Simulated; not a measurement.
# MoS2 under changes of volume

One of the cells (18.982 Å³/atom); the others are scaled copies at fixed shape and fractional positions:

```
CELL_PARAMETERS angstrom
3.22746 0.00000 0.00000
-1.61373 2.79507 0.00000
0.00000 0.00000 6.31247
ATOMIC_POSITIONS crystal
Mo 0.00000 0.00000 0.50000
S 0.66667 0.33333 0.74468
S 0.33333 0.66667 0.25532
```

Measurements of this composition are mostly on another form, of space group No. 194.

| Quantity | Value |
| --- | --- |
| Program | unnamed code |
| Functional | r2SCAN |
| Potentials or basis | all-electron LAPW, scalar-relativistic |
| Cutoff | 238 eV (chosen from the basis error) |
| Basis error allowed | 0.002 eV/atom |
| k mesh | 9 × 9 × 4 |
| Occupations | fermi-dirac, width 0.05 eV |
| Spin | no spin polarisation |

```csv
volume (Å³/atom),energy over the lowest point (meV/atom),pressure (GPa),largest force (eV/Å)
17.843,32.21,9.7,1.169
18.222,?,?,?
18.602,3.24,2.9,0.414
18.982,0.00,0.0,0.078
19.361,3.27,-2.6,0.234
19.741,12.38,-4.9,0.523
20.120,26.75,-7.0,0.791
```

Q: What does the run at 18.222 Å³/atom give?

A: Energy over the lowest point 13.69 meV/atom; pressure 6.1 GPa; largest force 0.777 eV/Å.

Worked out: A Birch-Murnaghan fit of order 3 (a polynomial in V^(-2/3)) to the other rows has its minimum at 18.97 Å³/atom with B0 = V·E''(V) = 137 GPa and B' = 4.3 at fixed shape and positions, which overstates the stiffness. It gives 13.73 meV/atom at 18.222 Å³/atom, against the run's 13.69, and -dE/dV = 6.1 GPa, against 6.1.

Energies are extrapolated to zero smearing.

Caveats: forces of over 1 eV/Å show positions far from the minimum, so gaps and moduli don't describe the material at rest (some runs).

Cost: 7 timed runs behind this (r2SCAN single point; inputs of 3 atoms) needed 10 s of wall time each, on 2 threads of Arm Neoverse V2. Launch command: `dft run input.yaml --threads 2 --pin off --max-ram 8192MiB --backend cpu --events-out ev --progress --plain --runs-dir out`. The hosts were shared, so the times are rough. The program was a development build.
